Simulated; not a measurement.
## NaPN₂: short molecular dynamics at 1200 K

Level of theory: DFT PBEsol, scalar-relativistic, plane waves, PAW. Cutoff 420 eV, shifted (0.5, 0.5, 0.5 steps) 2×2×2 k-points, Fermi–Dirac smearing of 0.1 eV. The mesh is coarse. No spin polarisation.

16 atoms, starting at 1.04 times the perfect crystal's volume (space group I-42d, the cell as given, not relaxed at this level); Langevin thermostat at 1200 K (friction 0.02 fs⁻¹), fixed cell; 71 steps of 2 fs. The run is short and not equilibrated.

First frame:

```xyz
16
Lattice="5.0375 0.0000 0.0000 0.0000 5.0375 0.0000 0.0000 0.0000 7.0678" Properties=species:S:1:pos:R:3 pbc="T T T"
Na    0.0000    0.0000    3.5339
Na    2.5188    2.5188    0.0000
Na    2.5188    0.0000    1.7670
Na    0.0000    2.5188    5.3009
P     0.0000    0.0000    0.0000
P     2.5188    2.5188    3.5339
P     0.0000    2.5188    1.7670
P     2.5188    0.0000    5.3009
N     0.6241    1.2594    0.8835
N     3.1429    3.7781    4.4174
N     3.7781    1.8946    2.6504
N     1.2594    4.4134    6.1843
N     4.4134    3.7781    0.8835
N     1.8946    1.2594    4.4174
N     1.2594    3.1429    2.6504
N     3.7781    0.6241    6.1843
```

| Quantity | Value |
| --- | --- |
| Mean temperature over the second half | 1256 K |
| Mean pressure over the second half (kinetic part included) | 0.8 GPa |
| Mean potential energy above the perfect crystal (as given, at volume ratio 1; besides heat the difference comes from the volume, 4 % larger, and the crystal's own forces of up to 0.23 eV/Å and pressure of 1.6 GPa; its own run had another smearing, without effect beside its gap) | 157 meV/atom |
| Mean-square drift of N from first to last step (mean shift of all atoms removed) | 0.04 Å² |
| Mean-square drift of Na from first to last step (mean shift of all atoms removed) | 0.04 Å² |
| Mean-square drift of P from first to last step (mean shift of all atoms removed) | 0.02 Å² |

Pair distribution functions g(r), second half of the run, up to half the cell's height:

| r (Å) | N-N | N-Na | N-P |
| --- | --- | --- | --- |
| 1.35 | 0.0 | 0.0 | 0.0 |
| 1.45 | 0.0 | 0.0 | 0.3 |
| 1.55 | 0.0 | 0.0 | 6.5 |
| 1.65 | 0.0 | 0.0 | 11.9 |
| 1.75 | 0.0 | 0.0 | 6.2 |
| 1.85 | 0.0 | 0.0 | 1.1 |
| 1.95 | 0.0 | 0.0 | 0.0 |
| 2.05 | 0.0 | 0.0 | 0.0 |
| 2.15 | 0.0 | 0.6 | 0.0 |
| 2.25 | 0.0 | 1.9 | 0.0 |
| 2.35 | 0.1 | 2.5 | 0.0 |
| 2.45 | 0.7 | 2.5 | 0.0 |

Along the run (potential energy from its first value; pressure with the kinetic part):

| t (fs) | T (K) | ΔE_pot (meV/atom) | P (GPa) |
| --- | --- | --- | --- |
| 0.0 | 1125 | 0.0 | -3.8 |
| 4.0 | 926 | 30.4 | -3.3 |
| 8.0 | 645 | 80.8 | -1.8 |
| 12.0 | 598 | 95.4 | -1.1 |
| 16.0 | 785 | 87.0 | -0.5 |
| 20.0 | 916 | 87.8 | 0.9 |
| 24.0 | 891 | 104.8 | 2.4 |
| 28.0 | 655 | 119.2 | 2.8 |
| 32.0 | 1010 | 90.4 | 1.6 |
| 36.0 | 1099 | 76.5 | 0.4 |
| 40.0 | 841 | 111.3 | 0.7 |
| 44.0 | 683 | 123.4 | -0.6 |
| 48.0 | 1054 | 94.5 | -3.2 |
| 52.0 | 1034 | 102.7 | -3.8 |
| 56.0 | 814 | 139.9 | -2.4 |
| 60.0 | 987 | 140.7 | -2.1 |
| 64.0 | 1448 | 108.2 | -3.3 |
| 68.0 | 1386 | 108.4 | -3.7 |
| 72.0 | 1236 | 142.5 | -2.1 |
| 76.0 | 1030 | 168.1 | -0.6 |
| 80.0 | 1128 | 161.6 | -0.3 |
| 84.0 | 1554 | 138.3 | -0.2 |
| 88.0 | 1247 | 154.5 | 0.6 |
| 92.0 | 961 | 190.6 | 2.1 |
| 96.0 | 860 | 206.7 | 2.2 |
| 100.0 | 1006 | 164.1 | -0.7 |
| 104.0 | 1037 | 160.0 | -1.4 |
| 108.0 | 1070 | 172.4 | -0.2 |
| 112.0 | 1336 | 147.2 | 0.8 |
| 116.0 | 1275 | 138.6 | 1.6 |
| 120.0 | 1512 | 143.0 | 3.0 |
| 124.0 | 1585 | 135.6 | 3.4 |
| 128.0 | 1423 | 144.2 | 3.4 |
| 132.0 | 1345 | 142.7 | 2.2 |
| 136.0 | 1419 | 116.2 | 0.6 |
| 140.0 | 1565 | 106.2 | 0.2 |

Cost: 1 run of about 4.1 core-minutes (earlier runs that led there not counted), on Intel Xeon Platinum 8488C (Sapphire Rapids) (shared hosts).